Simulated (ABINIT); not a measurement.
The system is MgTl.

```
CELL_PARAMETERS angstrom
3.62800 0.00000 0.00000
0.00000 3.62800 0.00000
0.00000 0.00000 3.62800
ATOMIC_POSITIONS crystal
Tl 0.50000 0.50000 0.50000
Mg 0.00000 0.00000 0.00000
```

| Item | Value |
| --- | --- |
| Program | ABINIT 10.8.3 (patched build) |
| Task | single point |
| Functional | PBE |
| Potentials or basis | JTH PAW PBE v2.0 |
| Cutoff | 599 eV |
| k mesh | 7 × 7 × 7 |
| Occupations | fermi-dirac, width 0.05 eV |
| Spin | no spin polarisation |

On this cell: pressure 1.3 GPa; largest force zero by symmetry; band gap on the k mesh none (metal or under the smearing width).

The same run follows on a disturbed copy (atoms moved at random, drawn with an rms of 0.05 Å):

```
Tl Mg
1.0
     3.62800    0.00000    0.00000
     0.00000    3.62800    0.00000
     0.00000    0.00000    3.62800
Tl Mg
1 1
Direct
  0.49819 0.50167 0.49561
  0.99246 0.00681 0.00987
```

**Question.** What does the disturbed cell give?

**Answer.** The energy (extrapolated to zero smearing) moves by +1.6 meV/atom; pressure 1.3 GPa; largest force 0.107 eV/Å; band gap on the k mesh none (metal or under the smearing width).

Forces in eV/Å, atoms in the order of the input:
```
Tl  -0.039  0.035  0.094
Mg   0.039 -0.035 -0.094
```

Timing: of two timed runs behind this (PBE single point; inputs of 2 atoms), the shorter needed 15 s of wall time and the longer 1.9 min, on one thread of Arm Neoverse V2. Launch command: `abinit run.abi > log 2>&1`. The hosts were shared with other jobs, which can slow a run.
